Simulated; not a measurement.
**SrGaGeH: input and output**

Input file of the program:

```yaml
crystal:
  lattice:
    - [4.237483, 0.0, 0.0]
    - [-2.118741, 3.669772, 0.0]
    - [0.0, 0.0, 4.987204]
  atoms:
    - { symbol: Sr, position: [0.0, 0.0, 0.0] }
    - { symbol: H, position: [0.6667, 0.3333, 0.9056] }
    - { symbol: Ge, position: [0.3333, 0.6667, 0.4402] }
    - { symbol: Ga, position: [0.6667, 0.3333, 0.5585] }
  symmetry: { tolerance: 0.0003 }
kpoints:
  mp_grid: { grid: [9, 9, 7], shift: [0, 0, 0] }
  band_path:
    path:
      - [0.0, 0.0, 0.0]
      - [0.5, 3.4e-07, 0.0]
      - [0.33333333, 0.33333367, 0.0]
      - [0.0, 0.0, 0.0]
      - [0.0, 0.0, 0.5]
      - [0.5, 3.4e-07, 0.5]
      - [0.33333333, 0.33333367, 0.5]
      - [0.0, 0.0, 0.5]
      - [0.5, 3.4e-07, 0.5]
      - [0.5, 3.4e-07, 0.0]
      - [0.33333333, 0.33333367, 0.5]
    npoints: 6
magnetization:
  spin_polarized: false
scf:
  occupations: { method: fermi_dirac }
  lower_state_search: "off"
  max_iter: 200
hamiltonian:
  pseudopotentials: { kind: paw }
  xc: pbesol
basis:
  ecutwfc: 420
  fft_grid_basis: typed
output:
  forces: true
  stress: true
  eigenvalues: true
  bader: true
  populations: true
  elf: true
  write_potential: true
  volumetric_format: npy
  dos:
    e_range: [-12, 8]
    de: 0.05
    projected: { site_lists: { Ga: [Ga], Ge: [Ge], H: [H], Sr: [Sr] } }
checkpoint:
  read: saved_state
```

The saved state is an earlier solution for the same cell, perhaps on another mesh. 

Parts of the output:

```
Warning: the atoms were moved onto the symmetric positions of the space group found under crystal.symmetry.tolerance 3.0e-4 (fractional; no operation is sought that the atoms, as they stand in a round, miss by more than twice it, and no atom is moved by as much as it), and the run uses the moved positions.
Pseudopotentials: kind: paw
Pseudopotential: Sr, paw, valence charge 10, recommended cutoff 420 eV (normal), Sr.paw
Pseudopotential: H, paw, valence charge 1, recommended cutoff 420 eV (normal), H.paw
Pseudopotential: Ge, paw, valence charge 14, recommended cutoff 420 eV (normal), Ge.paw
Pseudopotential: Ga, paw, valence charge 13, recommended cutoff 420 eV (normal), Ga.paw
Functional definition: PBEsol
  exchange = pbesol_x
  correlation = pbesol_c
Crystal: 4 atoms, lattice volume = 77.554 Å³
Basis set: ecut = 420 eV, 1499 PW (Γ), exchange–correlation on 60×60×72 points (8 copies of the dense FFT grid, shifted against one another)
Bands: 23, of which v1, the nominal top of the filled ones, is band 19 counted from 1 (18 counted from 0)
Symmetry: 6 space group operations
Space group: P3m1 (ITA 156), of the structure as read, at distance tolerance 1.3e-3 Å
k-points: 69 of 567 (time reversal used)
Initial density: read from a saved state, or passed on in memory by an earlier SCF of this step, an earlier step, the calling program or the single point that the run made first
Functional: x = pbesol(κ = 0.804, μ = 0.1235), c = pbesol(β = 0.046)
Free energy (F): -11506.6465 eV
Harris-Foulkes:  -11506.6465 eV  (|F-HF|=2.95e-8)
Internal energy: -11506.6448 eV  (E = F + TS)
E sigma→0 (E₀):  -11506.6456 eV
Entropy (-TS):   -0.0017 eV (-0.432 meV/atom)
Fermi energy:    8.6352 eV
--- Forces (eV/Å), atoms counted from 1 ---
  atom   1  Sr     0.0000     0.0000     0.0273
  atom   2  H      0.0000     0.0000     0.1250
  atom   3  Ge     0.0000     0.0000    -0.0537
  atom   4  Ga     0.0000     0.0000    -0.0986
--- Stress (GPa, compression-positive) ---
       -1.9809       0.0000       0.0000
        0.0000      -1.9809       0.0000
        0.0000       0.0000      -1.5650
  P = ⅓ Tr σ = -1.8423 GPa (-18.423 kbar)
--- Löwdin populations: 4 sites ---
  site symbol       q [e]
     0     Sr      8.2582
     1      H      1.2867
     2     Ge     14.7231
     3     Ga     13.4721
  spilling = 0.0068 (of n_electrons = 38.0000)
--- Bader charges: 4 sites ---
  site symbol  charge [e]  shift [e]
     0     Sr      1.3479     0.0000
     1      H     -0.5605     0.0009
     2     Ge     -0.9463     0.0004
     3     Ga      0.1589     0.0004
```

Origin: a database entry at a rescaled volume.

Timing: the run behind this (4 atoms in its input) needed 50 s of wall time on one thread (processor not recorded). The program was a development build.
